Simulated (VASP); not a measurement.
# MgTe: forms and broadenings of the independent-particle spectrum

MgTe, F-43m (no. 216), 2 atoms in the cell. PBE, independent-particle dielectric function; PAW potentials Te, Mg (PBE set).

## Input

INCAR.step1:
```
PREC     = Accurate       # precision mode
ENCUT    = 230            # plane-wave cutoff, eV
ISMEAR   = 0              # smearing method
SIGMA    = 0.02           # smearing width, eV
EDIFF    = 1E-8           # SCF threshold, eV
LASPH    = True           # aspherical terms in the spheres
KPAR     = 4            
LWAVE    = False          # write WAVECAR
LCHARG   = False          # write CHGCAR
LEPSILON = True           # dielectric tensor by DFPT
```

INCAR.step2, as INCAR.step1 but for:
```
- LWAVE = False
- LEPSILON = True
+ LWAVE = True
+ NBANDS = 36
```

INCAR.step3, as INCAR.step2 but for:
```
- EDIFF = 1E-8
- LWAVE = True
+ EDIFF = 1E-7
+ LWAVE = False
+ LOPTICS = True
+ NEDOS = 2000
+ CSHIFT = 0.1
+ ALGO = None
+ NELM = 1
+ ISTART = 1
```

INCAR.step4, as INCAR.step3 but for:
```
+ LNABLA = True
```

INCAR.step5, as INCAR.step4 but for:
```
- LNABLA = True
+ LPEAD = True
+ IPEAD = 3
```

INCAR.step6, as INCAR.step5 but for:
```
- IPEAD = 3
+ IPEAD = 1
```

INCAR.step7 changes the same tag again: IPEAD = 4.

INCAR.step8, as INCAR.step7 but for:
```
- CSHIFT = 0.1
- LPEAD = True
- IPEAD = 4
+ CSHIFT = 0.5
```

INCAR.step9, as INCAR.step8 but for:
```
- CSHIFT = 0.5
+ CSHIFT = 0.05
```

INCAR.step10 changes the same tag again: CSHIFT = 0.03.

INCAR.step11, as INCAR.step10 but for:
```
- ISMEAR = 0
- CSHIFT = 0.03
+ ISMEAR = -5
+ CSHIFT = 0.1
```

INCAR.step12, as INCAR.step11 but for:
```
- ISMEAR = -5
- SIGMA = 0.02
+ ISMEAR = 0
+ SIGMA = 0.2
```

INCAR.step13, as INCAR.step12 but for:
```
- SIGMA = 0.2
+ SIGMA = 0.02
+ OMEGAMAX = 12
```

INCAR.step14, as INCAR.step13 but for:
```
- OMEGAMAX = 12
+ OMEGAMAX = 60
```

KPOINTS:
```
k-points
0
Gamma
  10 10 10
```

POSCAR:
```
MgTe
1.0
    0.0000000000      3.2319988239      3.2319988239
    3.2319988239      0.0000000000      3.2319988239
    3.2319988239      3.2319988239      0.0000000000
Te Mg
1 1
Direct
    0.2500000000      0.2500000000      0.2500000000
    0.0000000000      0.0000000000      0.0000000000
```

Commands (each step's output is kept before the next begins):
```
cat potpaw_PBE.64/Te/POTCAR potpaw_PBE.64/Mg/POTCAR > POTCAR
cp INCAR.step1 INCAR
mpirun -np 4 vasp_std > vasp.out
rm WAVECAR CHG
cp INCAR.step2 INCAR
mpirun -np 4 vasp_std > vasp.out
cp INCAR.step3 INCAR
mpirun -np 4 vasp_std > vasp.out
cp INCAR.step4 INCAR
mpirun -np 4 vasp_std > vasp.out
cp INCAR.step5 INCAR
mpirun -np 4 vasp_std > vasp.out
cp INCAR.step6 INCAR
mpirun -np 4 vasp_std > vasp.out
cp INCAR.step7 INCAR
mpirun -np 4 vasp_std > vasp.out
cp INCAR.step8 INCAR
mpirun -np 4 vasp_std > vasp.out
cp INCAR.step9 INCAR
mpirun -np 4 vasp_std > vasp.out
cp INCAR.step10 INCAR
mpirun -np 4 vasp_std > vasp.out
cp INCAR.step11 INCAR
mpirun -np 4 vasp_std > vasp.out
cp INCAR.step12 INCAR
mpirun -np 4 vasp_std > vasp.out
cp INCAR.step13 INCAR
mpirun -np 4 vasp_std > vasp.out
cp INCAR.step14 INCAR
mpirun -np 4 vasp_std > vasp.out
```

## Result

- Direct gap on the mesh (eV): 2.41
- Gap on the mesh (eV): 2.41
- Bands: 36

One ground state, settings moved in the last step alone:

| Settings | ε at zero frequency | Mean energy of the absorption, weighted by Im ε (eV) | Time (s) |
|---|---|---|---|
| longitudinal form, CSHIFT 0.1 | 5.99 | 5.68 | 2 |
| transversal form (LNABLA) | 6.13 | 5.72 | 2 |
| finite differences (LPEAD), order 3 | 5.98 | 5.69 | 4 |
| finite differences (LPEAD), order 1 | 5.80 | 5.79 | 3 |
| finite differences (LPEAD), order 4 | 5.98 | 5.68 | 4 |
| CSHIFT 0.5 | 5.94 | 5.73 | 2 |
| tetrahedron method | 5.91 | 5.75 | 2 |
| SIGMA 0.2 | 5.99 | 5.68 | 3 |
| OMEGAMAX 12, which cuts the spectrum short | 5.90 | 5.67 | 2 |
| OMEGAMAX 60 | 5.99 | 5.68 | 2 |

The mean energy covers the spectrum up to 12 eV.

On the same mesh, density-functional perturbation theory with local fields gives ε = 5.50.

Limits: Spin-orbit coupling is left out, which can matter with atoms this heavy.

VASP 6.6.1 took 85 s on 4 cores (Intel Xeon Platinum 8488C (Sapphire Rapids)), a shared host.
